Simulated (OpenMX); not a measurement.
Runs of OpenMX 3.8.5 on PtRh. Symmetry: R-3m, No. 166, trigonal system. The conventional cell has a = 2.741 Å, b = 2.741 Å, c = 13.429 Å, α = 90.00°, β = 90.00°, γ = 120.00°. Around Pt (site symmetry -3m) lie 6 Pt at 2.74 Å and 6 Rh at 2.74 Å. Rh (site symmetry -3m) has 6 Rh at 2.74 Å and 6 Pt at 2.74 Å as nearest neighbours. The cell comes from a database or a generator and needn't be the stable form of this composition.

```tsv
task	level	potentials or basis	k mesh	max SCF cycles	grid points, held for all volumes	gap on the mesh (eV)	pressure (GPa)
single point	PBE+D3	OpenMX 2013 PBE set, Pt7.0-s3p2d2f1, Rh7.0-s3p2d2, grid cutoff 400 Ry	9 × 9 × 9	100	-	none	3.4
single point	PBE	OpenMX 2013 PBE set, Pt7.0-s3p2d2f1, Rh7.0-s3p2d2, grid cutoff 400 Ry	9 × 9 × 9	100	-	none	(a)
single point	PBE+D4	OpenMX 2013 PBE set, Pt7.0-s3p2d2f1, Rh7.0-s3p2d2, grid cutoff 400 Ry	9 × 9 × 9	100	-	none	4.2
single point	PBE	OpenMX 2013 PBE set, Pt7.0-s3p2d2f1, Rh7.0-s3p2d2, grid cutoff 400 Ry	11 × 11 × 11	100	-	none	12.5
single point	PBE+D3(BJ)	OpenMX 2013 PBE set, Pt7.0-s3p2d2f1, Rh7.0-s3p2d2, grid cutoff 400 Ry	9 × 9 × 9	100	-	none	4.2
```

Alike in all rows: no spin polarisation; cell as given; smearing fermi-dirac 0.05 eV.

Problem. Fill in the values left out.

Solution. (a) 12.3.

Caveats: the basis of atomic orbitals isn't converged, which shifts pressures, moduli and gaps; pairwise dispersion overbinds metals, which lowers pressure and volume (some runs).

A k mesh can miss the band edges, and the runs leave out spin-orbit coupling on Pt, Rh.

A gap of «none» marks a metal or a gap under the smearing width.

Wall times with 2 atoms in the input: PBE+D3(BJ) single point, 6.9 min; PBE+D4 single point, 7.5 min; PBE+D3 single point, 7.7 min; PBE single point (2 runs), 7.4 to 8.4 min each. They ran on one thread of Intel Xeon Platinum 8375C (Ice Lake). Launch command of the longest: `openmx PtRh.dat -nt 1 > PtRh.std`. Each time covers all that its run computed. The hosts were shared with other jobs.
